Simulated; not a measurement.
# Ga under changes of volume

One of the cells (17.718 Å³/atom); the others are scaled copies at fixed shape and fractional positions:

```xyz
1
Lattice="-1.3844 1.3844 2.3112 1.3844 -1.3844 2.3112 1.3844 1.3844 -2.3112" Properties=species:S:1:pos:R:3 pbc="T T T"
Ga    0.0000    0.0000    0.0000
```

This isn't the form of Ga at room conditions, which is orthorhombic.

```yaml
Program: an electronic-structure code
Functional: r2SCAN
Potentials_or_basis: all-electron LAPW, scalar-relativistic
Cutoff: 238 eV (chosen from the basis error)
Basis_error_allowed: 0.001 eV/atom
k_mesh: 13 × 13 × 13
Occupations: fermi-dirac, width 0.05 eV
Spin: no spin polarisation
```

```csv
volume (Å³/atom),energy over the lowest point (meV/atom),pressure (GPa)
16.655,?,?
17.010,7.09,3.1
17.364,1.97,1.6
17.718,0.00,0.2
18.073,0.88,-1.0
18.427,4.29,-2.0
18.781,9.94,-3.0
```

Question: What does the run at 16.655 Å³/atom give?

Answer: Energy over the lowest point 15.72 meV/atom; pressure 4.7 GPa.

Worked out: A Birch-Murnaghan fit of order 3 (a polynomial in V^(-2/3)) to the other rows has its minimum at 17.78 Å³/atom with B0 = V·E''(V) = 63 GPa and B' = 4.7 at fixed shape and positions, which overstates the stiffness. It gives 15.80 meV/atom at 16.655 Å³/atom, against the run's 15.72, and -dE/dV = 4.8 GPa, against 4.7.

Energies are extrapolated to zero smearing.

Cost: 7 timed runs behind this (r2SCAN single point) took 11 to 12 s of wall time each (median 11 s), on one thread of Arm Neoverse V2. Launch command: `dft run input.yaml --threads 1 --pin off --max-ram 3072MiB --backend cpu --events-out ev --progress --plain --runs-dir out`. The hosts were shared with other jobs. The program was a development build.
